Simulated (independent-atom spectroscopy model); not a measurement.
**InGaO₃: ion backscattering**

Material: InGaO₃, density 6.761 g/cm³ (from a cell in the Crystallography Open Database). Simulated ion backscattering from a thin film (Rutherford cross sections with L'Ecuyer screening, mean atomic weights, no energy loss or resonances); ideal resolution, and atoms about as light as the ion give no peak.

Input settings:

```yaml
task: "rbs"
elements: ["In", "Ga", "O"]
counts: [1, 1, 3]
density: 6.761   # g/cm^3
ion: "H"
ion_energy: 0.3   # MeV
scattering_angle: 165   # deg
```

Conditions: 0.3 MeV ¹H ions, scattering angle 165°.

```tsv
energy (keV)	assignment	relative intensity	kinematic factor	cross section (b/sr)
234.1	O	8.2	0.7805	0.944
283.4	Ga	40.6	0.9448	14.1
289.8	In	100.0	0.9661	34.7
```

Problem. How do the shares of the listed intensity compare with the atomic fractions?

Solution. In: 67.2 % of the intensity, 20.0 % of the atoms; Ga: 27.3 % of the intensity, 20.0 % of the atoms; O: 5.5 % of the intensity, 60.0 % of the atoms. The Rutherford cross section grows roughly as Z².
